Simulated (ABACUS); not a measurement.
# GeS2 (P4_2/nmc) in ABACUS: reference runs

How does GeS2 come out in PBE? The cell is run as given and disturbed.

Program: ABACUS 3.10.1. These are calculated values, not measurements. Logs are shortened: lines on timing, memory, paths and dates and some standing lists are left out, and cuts for length are marked.

### Step 1. The structure

The structure is tetragonal, space group P4_2/nmc (No. 137). The conventional cell has a = 3.487 Å, b = 3.487 Å, c = 11.380 Å, α = 90.00°, β = 90.00°, γ = 90.00°. Around Ge (site symmetry -4m2) lie 4 S at 2.24 Å. S (site symmetry 2mm) is surrounded by 2 Ge at 2.24 Å.

Measurements of this composition are mostly on another form, of space group No. 14.

### Step 2. Single point, PBE

Contents of INPUT:

```
INPUT_PARAMETERS
suffix              GeS2
calculation         scf
basis_type          pw
pseudo_dir          ./
symmetry            1
dft_functional      pbe
ecutwfc             79
pseudo_rcut         10
nspin               1
nbands              32
ks_solver           dav
smearing_method     fd
smearing_sigma      0.00367493
scf_thr             1e-08
scf_nmax            100
mixing_type         broyden
mixing_beta         0.7
cal_force           1
cal_stress          1
kpar                4
```

Contents of STRU:

```
ATOMIC_SPECIES
Ge 72.6300 Ge.upf
S 32.0600 S.upf

LATTICE_CONSTANT
1.8897261246

LATTICE_VECTORS
3.4873495500 0.0000000000 0.0000000000
0.0000000000 3.4873495500 0.0000000000
0.0000000000 0.0000000000 11.3804262100

ATOMIC_POSITIONS
Direct

Ge
0.0
2
0.5000000000 0.5000000000 0.0000000000 1 1 1
0.0000000000 0.0000000000 0.5000000000 1 1 1

S
0.0
4
0.5000000000 0.0000000000 0.1234563400 1 1 1
0.5000000000 0.0000000000 0.6234563400 1 1 1
0.0000000000 0.5000000000 0.3765436600 1 1 1
0.0000000000 0.5000000000 0.8765436600 1 1 1
```

Contents of KPT:

```
K_POINTS
0
Gamma
8 8 3 0 0 0
```

Potentials or basis: PseudoDojo NC SR 0.4.1 PBE standard, plane waves.

The run is started by

```bash
OMP_NUM_THREADS=1 mpirun -np 4 abacus > log
```

running log:

```text
ABACUS v3.10.1

               Atomic-orbital Based Ab-initio Computation at UStc

 ------------------------------------------------------------------------------------

 READING GENERAL INFORMATION
                           global_out_dir = OUT.GeS2/
                           global_in_card = INPUT
                               pseudo_dir = ./
                              orbital_dir =
                                    DSIZE = 4
                                    GSIZE = 1

 READING UNITCELL INFORMATION
                                    ntype = 2
                  lattice constant (Bohr) = 1.88973
              lattice constant (Angstrom) = 1

 READING ATOM TYPE 1
                               atom label = Ge
                      L=0, number of zeta = 1
                      L=1, number of zeta = 1
                      L=2, number of zeta = 1
             number of atom for this type = 2

 READING ATOM TYPE 2
                               atom label = S
                      L=0, number of zeta = 1
                      L=1, number of zeta = 1
                      L=2, number of zeta = 1
             number of atom for this type = 4

                        TOTAL ATOM NUMBER = 6
DIRECT COORDINATES
    atom                   x                   y                   z     mag                  vx                  vy                  vz
taud_Ge1            0.5000000000        0.5000000000        0.0000000000  0.0000        0.0000000000        0.0000000000        0.0000000000
taud_Ge2            0.0000000000        0.0000000000        0.5000000000  0.0000        0.0000000000        0.0000000000        0.0000000000
taud_S1            0.5000000000        0.0000000000        0.1234563400  0.0000        0.0000000000        0.0000000000        0.0000000000
taud_S2            0.5000000000        0.0000000000        0.6234563400  0.0000        0.0000000000        0.0000000000        0.0000000000
taud_S3            0.0000000000        0.5000000000        0.3765436600  0.0000        0.0000000000        0.0000000000        0.0000000000
taud_S4            0.0000000000        0.5000000000        0.8765436600  0.0000        0.0000000000        0.0000000000        0.0000000000

                          Volume (Bohr^3) = 933.998
                             Volume (A^3) = 138.404

 Lattice vectors: (Cartesian coordinate: in unit of a_0)
             +3.48735                  +0                  +0
                   +0            +3.48735                  +0
                   +0                  +0            +11.3804
 Reciprocal vectors: (Cartesian coordinate: in unit of 2 pi/a_0)
            +0.286751                  -0                  +0
                   -0           +0.286751                  -0
                   +0                  -0          +0.0878702
 The esolver type has been set to : ksdft_pw

                PAO radial cut off (Bohr) = 10

 Read in pseudopotential file is Ge.upf
                     pseudopotential type = NC
          exchange-correlation functional = PBE
                 nonlocal core correction = 1
                        valence electrons = 14
                                     lmax = 2
                           number of zeta = 3
                     number of projectors = 6
                           L of projector = 0
                           L of projector = 0
                           L of projector = 1
                           L of projector = 1
                           L of projector = 2
                           L of projector = 2
                PAO radial cut off (Bohr) = 10

 Read in pseudopotential file is S.upf
                     pseudopotential type = NC
          exchange-correlation functional = PBE
                 nonlocal core correction = 1
                        valence electrons = 6
                                     lmax = 2
                           number of zeta = 2
                     number of projectors = 6
                           L of projector = 0
                           L of projector = 0
                           L of projector = 1
                           L of projector = 1
                           L of projector = 2
                           L of projector = 2
     initial pseudo atomic orbital number = 34

 SETUP THE ELECTRONS NUMBER
            electron number of element Ge = 14
      total electron number of element Ge = 28
             electron number of element S = 6
       total electron number of element S = 24
            AUTOSET number of electrons:  = 52
                           occupied bands = 26
                                   NBANDS = 32
                                   NLOCAL = 54

%%%%%%%%%%%%%%%%%%%%%%%%%%%%%%%%%%%%%%%%%%%%%%%%%%%%%%%%%%%%%%%%%%%%%%%%%%%%%%%%%%%%%%%%%%%%%%%%%%%%%%%%%%
 Warning: the number of valence electrons in pseudopotential > 4 for Ge: [Ar] 3d10 4s2 4p2
 Pseudopotentials with additional electrons can yield (more) accurate outcomes, but may be less efficient.
 If you're confident that your chosen pseudopotential is appropriate, you can safely ignore this warning.
%%%%%%%%%%%%%%%%%%%%%%%%%%%%%%%%%%%%%%%%%%%%%%%%%%%%%%%%%%%%%%%%%%%%%%%%%%%%%%%%%%%%%%%%%%%%%%%%%%%%%%%%%%

[... 75 lines left out ...]
                       right hand lattice = 1
(for k-lattice: )
                             BRAVAIS TYPE = 5
                     BRAVAIS LATTICE NAME = 05. Tetrogonal P (simple)
                                    ibrav = 5
                       right hand lattice = 1
                        ROTATION MATRICES = 16
                               nkstot_ibz = 30
K-POINTS REDUCTION ACCORDING TO SYMMETRY
     IBZ    DIRECT_X    DIRECT_Y    DIRECT_Z  WEIGHT  ibz2bz
       1  0.00000000  0.00000000  0.00000000  0.0052       0
       2  0.12500000  0.00000000  0.00000000  0.0208       1
       3  0.25000000  0.00000000  0.00000000  0.0208       2
       4  0.37500000  0.00000000  0.00000000  0.0208       3
       5  0.50000000  0.00000000  0.00000000  0.0104       4
       6  0.12500000  0.12500000  0.00000000  0.0208       9
[... 22 lines left out ...]
      29  0.50000000  0.37500000  0.33333333  0.0417      92
      30  0.50000000  0.50000000  0.33333333  0.0104     100

                               nkstot now = 30
[... K-POINTS DIRECT COORDINATES: 30 rows ...]

           k-point number in this process = 8
       minimum distributed K point number = 7
[... stars of the k points ...]

[... K-POINTS CARTESIAN COORDINATES: 8 rows ...]

[... K-POINTS DIRECT COORDINATES: 8 rows ...]

 SETUP PLANE WAVES FOR WAVE FUNCTIONS
     energy cutoff for wavefunc (unit:Ry) = 79
              fft grid for wave functions = [ 40, 40, 125 ]
                    number of plane waves = 12933
                         number of sticks = 293

 PARALLEL PW FOR WAVE FUNCTIONS
     PROC   COLUMNS(POT)             PW
        1            293          12933
 --------------- sum -------------------
        1            293          12933

 SETUP NONLOCAL PSEUDOPOTENTIALS IN PLANE WAVE BASIS
 Ge non-local projectors:
 projector 1 L=0
 projector 2 L=0
 projector 3 L=1
 projector 4 L=1
 projector 5 L=2
 projector 6 L=2
 S non-local projectors:
 projector 1 L=0
 projector 2 L=0
 projector 3 L=1
 projector 4 L=1
 projector 5 L=2
 projector 6 L=2
      TOTAL NUMBER OF NONLOCAL PROJECTORS = 108

 Init Non-Local PseudoPotential table :
 Init Non-Local-Pseudopotential done.

                                     npwx = 11137

 Make real space PAO into reciprocal space.
       max mesh points in Pseudopotential = 1001
     dq(describe PAO in reciprocal space) = 0.01
                                    max q = 1071

 number of pseudo atomic orbitals for Ge is 3
WARNING: norm of atomic wavefunction # 3 of atomic type Ge is 0.999795, renormalized

 number of pseudo atomic orbitals for S is 2
WARNING: norm of atomic wavefunction # 2 of atomic type S is 0.999996, renormalized

 -------------------------------------------
 SELF-CONSISTENT
 -------------------------------------------
                                 init_chg = atomic

 PW ALGORITHM --------------- ION=   1  ELEC=   1--------------------------------

 Notice: Threshold on eigenvalues was too large.
 hsover_error=0.52 > DRHO=0.229588
 Origin diag ethr = 0.01
 New diag ethr = 0.000441515

 Density error is 0.238447466233
                          Error Threshold = 0.000441514835637
----------------------------------------------------------
     Energy           Rydberg                 eV
----------------------------------------------------------
 E_KohnSham     -445.6384753436      -6063.2225127056
 E_Harris       -449.2743371052      -6112.6909498032
 E_Fermi        0.4898520689         6.6647793147
----------------------------------------------------------
[... 63 lines left out ...]
 Density error is 7.50248607175e-09
                          Error Threshold = 2.45487019908e-10
----------------------------------------------------------
     Energy           Rydberg                 eV
----------------------------------------------------------
 E_KohnSham     -445.6972357624      -6064.0219892178
 E_KS(sigma->0) -445.6972357320      -6064.0219888043
 E_Harris       -445.6962289480      -6064.0082908052
 E_band         -29.7545090095       -404.8308637216
 E_one_elec     -269.2455788397      -3663.2740335277
 E_Hartree      160.9977499926       2190.4867650783
 E_xc           -112.6981866449      -1533.3374926386
 E_Ewald        -224.7512202096      -3057.8972273028
 E_entropy(-TS) -0.0000000608        -0.0000008271
 E_descf        0.0000000000         0.0000000000
 E_exx          0.0000000000         0.0000000000
 E_Fermi        0.4523835574         6.1549940621
----------------------------------------------------------

 charge density convergence is achieved
 final etot is -6064.0219892 eV
 EFERMI = 6.1549940621 eV

 STATE ENERGY(eV) AND OCCUPATIONS    NSPIN == 1
 1/8 kpoint (Cartesian) = 0.0000 0.0000 0.0000 (11137 pws)
       1       -19.6748      0.0104167
       2       -19.6748      0.0104167
       3       -19.6656      0.0104167
       4       -19.6656      0.0104167
       5       -19.6656      0.0104167
       6       -19.6656      0.0104167
[... 194 lines left out ...]
      31        10.6269    5.99213e-41
      32        10.8040    1.73371e-42

[... levels at 2 further k points ...]

------------------------------------------------------------------------------------------
 TOTAL-FORCE (eV/Angstrom)
------------------------------------------------------------------------------------------
                       Ge1         0.0000000000         0.0000000000         0.0000000000
                       Ge2         0.0000000000         0.0000000000         0.0000000000
                        S1         0.0000000000         0.0000000000         0.3233073848
                        S2         0.0000000000         0.0000000000         0.3233073848
                        S3         0.0000000000         0.0000000000        -0.3233073848
                        S4         0.0000000000         0.0000000000        -0.3233073848
------------------------------------------------------------------------------------------

----------------------------------------------------------------
 TOTAL-STRESS (KBAR)
----------------------------------------------------------------
        22.4069283449         0.0000000000        -0.0000000000
         0.0000000000        22.4069283449        -0.0000000000
        -0.0000000000        -0.0000000000        31.1089296386
----------------------------------------------------------------
 TOTAL-PRESSURE: 25.307595 KBAR

 --------------------------------------------
 !FINAL_ETOT_IS -6064.0219892178265582 eV
 --------------------------------------------
```

Run time: 39 s. Hardware: 4 MPI ranks of Intel Xeon Platinum 8559C (Emerald Rapids), shared host; peak memory 1 GiB.

What came out:

* Free energy: -6064.0220 eV
* Pressure: 2.5 GPa
* Largest force: 0.323 eV/Å
* Band gap on the k mesh: 1.13 eV, indirect (least direct gap 1.38 eV)

Forces on the atoms (eV/Å):
```
Ge   0.000  0.000  0.000
Ge   0.000  0.000  0.000
S    0.000  0.000  0.323
S    0.000  0.000  0.323
S    0.000  0.000 -0.323
S    0.000  0.000 -0.323
```

Caveat: an odd mesh through Γ misses points on the zone boundary, where band edges often lie; this functional lacks dispersion, which binds the layers, so the pressure and a relaxed spacing across them are unreliable.

### Step 3. Single point, PBE (atoms moved at random, drawn with an rms of 0.05 Å)

INPUT: that of step 2 with these lines changed.

```diff
@@ -20,2 +20,4 @@
 cal_stress          1
-kpar                4
+out_chg             1
+out_pot             2
+out_elf             1
```

Contents of STRU:

```
ATOMIC_SPECIES
Ge 72.6300 Ge.upf
S 32.0600 S.upf

LATTICE_CONSTANT
1.8897261246

LATTICE_VECTORS
3.4873495500 0.0000000000 0.0000000000
0.0000000000 3.4873495500 0.0000000000
0.0000000000 0.0000000000 11.3804262100

ATOMIC_POSITIONS
Direct

Ge
0.0
2
0.4943740000 0.5018870000 -0.0016620000 1 1 1
-0.0007480000 -0.0175760000 0.5030250000 1 1 1

S
0.0
4
0.5026510000 0.0054020000 0.1259410000 1 1 1
0.4976930000 0.0079300000 0.6262250000 1 1 1
-0.0061800000 0.4964330000 0.3759530000 1 1 1
-0.0052950000 0.5127610000 0.8779750000 1 1 1
```

KPT is that of step 2.

Potentials or basis: PseudoDojo NC SR 0.4.1 PBE standard, plane waves.

The run is started by

```bash
OMP_NUM_THREADS=1 mpirun -np 4 abacus > log
```

Run time: 3.2 min. Hardware: 4 MPI ranks of Intel Xeon Platinum 8559C (Emerald Rapids), shared host; peak memory 1 GiB.

Results (log left out):

| Quantity | Value |
| --- | --- |
| Free energy | -6063.9915 eV |
| Pressure | 2.0 GPa |
| Largest force | 1.057 eV/Å |
| Band gap on the k mesh | 0.94 eV, indirect (least direct gap 1.23 eV) |

Forces on the atoms (eV/Å):
```
Ge   0.034  0.093  1.052
Ge  -0.062  0.399 -0.506
S   -0.047 -0.071 -0.274
S    0.036 -0.066  0.312
S    0.027 -0.330  0.188
S    0.012 -0.024 -0.773
```

Stress tensor (GPa, compression positive):
```
 2.85  0.01 -0.07
 0.01  1.03  0.38
-0.07  0.38  2.01
```

Levels at points of the mesh, in eV from the valence-band top:
```
           k point  band 24  band 25  band 26  band 27  band 28  band 29
(0.00, 0.00, 0.00)    -0.62    -0.47    -0.29     0.94     1.68     1.99
(0.50, 0.00, 0.00)    -1.86    -0.30    -0.21     1.54     1.61     4.25
(0.00, 0.50, 0.00)    -1.88    -0.05     0.00     1.41     1.45     4.10
(0.50, 0.50, 0.00)    -3.02    -1.91    -1.90     1.73     1.81     2.51
```

Caveat: an odd mesh through Γ misses points on the zone boundary, where band edges often lie.
